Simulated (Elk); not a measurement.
# Density of states of YRh

```yaml
crystal:
  lattice:
    - [3.41785, 0.00000, 0.00000]
    - [0.00000, 3.41785, 0.00000]
    - [0.00000, 0.00000, 3.41785]
  atoms:
    - { symbol: Y, position: [0.50000, 0.50000, 0.50000] }
    - { symbol: Rh, position: [0.00000, 0.00000, 0.00000] }
```

Structure from Materials Project entry mp-191 (possibly hypothetical), not relaxed further.

The calculation used DFT, PBE, all-electron APW+lo, Dirac cores, scalar-relativistic bands (Elk 11.2.3 with local patches).

The runs use a Γ-centred 8×8×8 k mesh, Fermi–Dirac smearing of 0.0816 eV, R·Kmax = 8 on the mean sphere radius, lmax = 10, no spin polarisation; no run of a second program bears this one out, and levels, gaps and moments can depend on Elk's basis and start.

States per eV and cell, averaged over 0.6 eV, from -6.1 to 6.4 eV, with energies (bin centres) from the Fermi level; empty bins are left out. The partial columns, the largest 3 alone, are parts inside the muffin-tin spheres by angular momentum, or the part between the spheres (interstitial), summed over atoms of an element.

```tsv
E (eV)	total	Rh d	interstitial	Y d
-5.9	0.01	0.00	0.00	0.00
-5.3	0.10	0.00	0.05	0.00
-4.8	0.21	0.01	0.11	0.00
-4.2	0.46	0.06	0.22	0.02
-3.6	2.33	0.98	0.79	0.18
-3.0	3.97	2.27	1.07	0.29
-2.4	4.89	3.45	0.90	0.34
-1.9	4.76	3.66	0.69	0.21
-1.3	2.46	1.66	0.47	0.10
-0.7	1.01	0.40	0.31	0.11
-0.1	0.79	0.33	0.21	0.10
0.5	1.09	0.41	0.30	0.18
1.0	1.74	0.46	0.55	0.44
1.6	2.18	0.48	0.68	0.77
2.2	2.14	0.42	0.66	0.84
2.8	1.89	0.22	0.57	0.92
3.3	1.41	0.13	0.39	0.76
3.9	1.18	0.12	0.31	0.64
4.5	1.10	0.15	0.26	0.60
5.1	2.45	0.33	0.48	1.53
5.7	1.34	0.19	0.28	0.78
6.2	0.42	0.05	0.12	0.14
```

Which of the resolved shells contributes most within 0.3 eV of the Fermi level?

Rh d, with 44 % of all states there; Y d follows with 14 %.

Where is the centre of the filled Rh d states between -15 eV and the top of the filled states?

-2.23 eV from the Fermi level.

The Elk run behind this (2 atoms in its input) took 44 s on one thread (processor not recorded). The command was `OMP_NUM_THREADS=1 elk`.
